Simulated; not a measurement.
Fe2O3 (Hematite), 10 atoms in the cell. The structure is trigonal, space group R-3c (No. 167). The conventional cell has a = 5.038 Å, b = 5.038 Å, c = 13.772 Å, α = 90.00°, β = 90.00°, γ = 120.00°. Fe (site symmetry 3) has 6 O at 1.95 to 2.12 Å as nearest neighbours. Around O (site symmetry 2) lie 4 Fe at 1.95 to 2.12 Å. 

| Item | Value |
| --- | --- |
| Program | unnamed code |
| Task | band structure |
| Functional | rPW86-PBE |
| Potentials or basis | built-in PAW |
| Cutoff | 420 eV (not typed: the program's choice for these potentials) |
| k mesh | 7 × 7 × 7 |
| Occupations | fermi-dirac, width 0.05 eV |
| Spin | collinear spin, ferromagnetic start |
| Starting moments | [3.0, 3.0, 3.0, 3.0, 0.0, 0.0, 0.0, 0.0, 0.0, 0.0] μB |
| Path | [["G", "L", "B1"], ["B", "Z", "G", "X"], ["Q", "F", "P1", "Z"], ["L", "P"]] |
| Points for each segment of the path | 10 |

Potentials or basis: built-in PAW.

Run with:

```bash
$ dft run input.yaml --threads 2 --pin off --max-ram 5120MiB --backend cpu --events-out ev --progress --plain --runs-dir out
```

Hardware: 2 threads of Arm Neoverse V2 (shared host).

Task: Estimate the wall time of this run.

Result: It took 5.4 min on 2 threads of Arm Neoverse V2, on a shared host, peak memory 2.6 GiB. Counts: scf iterations 40, plane waves 1947, k points 44, bands 75.
